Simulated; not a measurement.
The system is MgTe.

```
Te Mg
1.0
     4.52000    0.00000    0.00000
    -2.26000    3.91443    0.00000
     0.00000    0.00000    7.33000
Te Mg
2 2
Cartesian
  2.2600 1.3048 6.4870
  0.0000 2.6096 2.8220
  2.2600 1.3048 3.6650
  0.0000 2.6096 0.0000
```

* Program: an electronic-structure code
* Task: relaxation of cell and atoms
* Functional: PBE0
* Potentials or basis: built-in PAW
* Cutoff: 420 eV (not typed: the program's choice for these potentials)
* k mesh: 4 × 4 × 2
* Occupations: fermi-dirac, width 0.05 eV
* Spin: no spin polarisation

At the start: volume 32.42 Å³/atom.

Question: Where does the relaxation end?

Answer: It ends after 5 steps and the volume is 33.79 Å³/atom (+4.2 %); space group P6_3mc (No. 186, to 0.05 Å).

The path:
| step | energy change (eV) | largest force (eV/Å) | volume (Å³) |
| --- | --- | --- | --- |
| 1 | 0.0000 | 0.2350 | 129.69 |
| 2 | -0.0312 | 0.1070 | 137.95 |
| 3 | -0.0408 | 0.0009 | 135.40 |
| 4 | -0.0409 | 0.0003 | 135.15 |
| 5 | -0.0415 | 0.0004 | 135.15 |

Final structure:
```
Te Mg
1.0
     4.58479    0.00000    0.00000
    -2.29240    3.97055    0.00000
     0.00000    0.00000    7.42396
Te Mg
2 2
Direct
  0.66667 0.33333 0.88122
  0.33333 0.66667 0.38122
  0.66667 0.33333 0.50378
  0.33333 0.66667 0.00378
```

Caveat: the k mesh is coarse (spacing up to 0.43 Å⁻¹), so the values aren't converged, least of all with exact exchange; the plane-wave basis is chosen anew once the cell has moved, so the energies of steps on either side of that aren't comparable; the PAW data sets come from PBE, with cores solved anew for the run's functional, which leaves a small shift of forces and pressure.

The PBE0 cell relaxation behind this (4 atoms in its input) took 6.8 min on 2 threads of Intel Xeon at 2.5 GHz (Skylake/Cascade Lake), with a peak memory of 1.3 GiB. The command was `dft run input.yaml --threads 2 --pin off --max-ram 5632MiB --backend cpu --events-out ev --progress --plain --runs-dir out`. The host was shared with other jobs. The program was a development build.
